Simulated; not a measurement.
# SnAs: pressure against volume

An exercise on one series of results from a longer session: the logs are not shown, and one member is left open.

The COD entry's cell or inner coordinates are ideal or old and differ from later refinements, so a difference from it is no clean test against experiment.

Method: DFT PBE, scalar-relativistic.

## The starting structure

The structure is cubic, space group Fm-3m (No. 225). The conventional cell has a = 5.681 Å, b = 5.681 Å, c = 5.681 Å, α = 90.00°, β = 90.00°, γ = 90.00°. Around Sn (site symmetry m-3m) lie 6 As at 2.84 Å. Around As (site symmetry m-3m) lie 6 Sn at 2.84 Å.

Coordinates:

```cif
data_structure
_symmetry_space_group_name_H-M 'P 1'
_symmetry_Int_Tables_number 1
_cell_length_a 4.0171
_cell_length_b 4.0171
_cell_length_c 4.0171
_cell_angle_alpha 60.000
_cell_angle_beta 60.000
_cell_angle_gamma 60.000
_cell_volume 45.84
loop_
_atom_site_label
_atom_site_type_symbol
_atom_site_fract_x
_atom_site_fract_y
_atom_site_fract_z
_atom_site_occupancy
Sn1 Sn 0.00000 0.00000 0.00000 1
As1 As 0.50000 0.50000 0.50000 1
```

The cell is a deposited one (Crystallography Open Database entry 9008723); the temperature and pressure of the measurement aren't taken into account, and nothing was relaxed.

Atoms are numbered in the order of the input: Sn1, As2.

Set-up of the first run:

Input file input.yaml:

```yaml
crystal:
  lattice:
    - [0.0, 2.7923466297, 2.7923466297]
    - [2.7923466297, 0.0, 2.7923466297]
    - [2.7923466297, 2.7923466297, 0.0]
  atoms:
    - { symbol: Sn, position: [0.0, 0.0, 0.0] }
    - { symbol: As, position: [0.5, 0.5, 0.5] }
kpoints:
  mp_grid: { grid: [11, 11, 11] }
scf:
  occupations: { method: fermi_dirac, width: 0.05 }
hamiltonian:
  xc: pbe
  pseudopotentials: { kind: all_electron, lapw: { basis_error: 0.0005 } }
output:
  forces: true
  stress: true
  eigenvalues: true
```

Run with:

```sh
$ dft run input.yaml --threads 1 --pin off --max-ram 2048MiB --backend cpu --events-out ev --progress --plain --runs-dir out
```

Steps of the session up to this table: Volume × 0.95, LAPW; Volume × 0.95, PAW; Volume × 0.95, crystal datasets; Volume × 0.975, LAPW; Volume × 0.975, PAW; Volume × 1.025, LAPW; Volume × 1.025, PAW; Volume × 1.05, LAPW; Volume × 1.05, PAW; Volume × 1.05, crystal datasets.

One of the session's tables, all rows but one given; the rest of the session is left out.

It belongs to the step «The equation of state». 

| method | volume (Å³/atom) | pressure (GPa) |
| --- | --- | --- |
| LAPW | 21.772 | 9.67 |
| LAPW | 22.345 | 7.04 |
| LAPW | 22.918 | 4.75 |
| LAPW | 23.491 | 2.76 |
| LAPW | 24.064 | 1.01 |
| PAW | 21.772 | ? |
| PAW | 22.345 | 7.05 |
| PAW | 22.918 | 4.76 |
| PAW | 23.491 | 2.76 |
| PAW | 24.064 | 1.01 |
| crystal datasets | 21.772 | 9.67 |
| crystal datasets | 22.918 | 4.75 |
| crystal datasets | 24.064 | 1.01 |

Estimate the missing values for PAW, 21.772.

**Answer.** pressure (GPa): 9.68. In the column «pressure (GPa)» it is the highest.

Limits of these values: Warnings in the runs' records: gradients without spin orbit, crystal datasets made.

Cost: 13 timed runs behind this (inputs of 2 atoms) took 4.5 to 22 s of wall time each (median 11 s), on one thread (processor not recorded). The program was a development build.
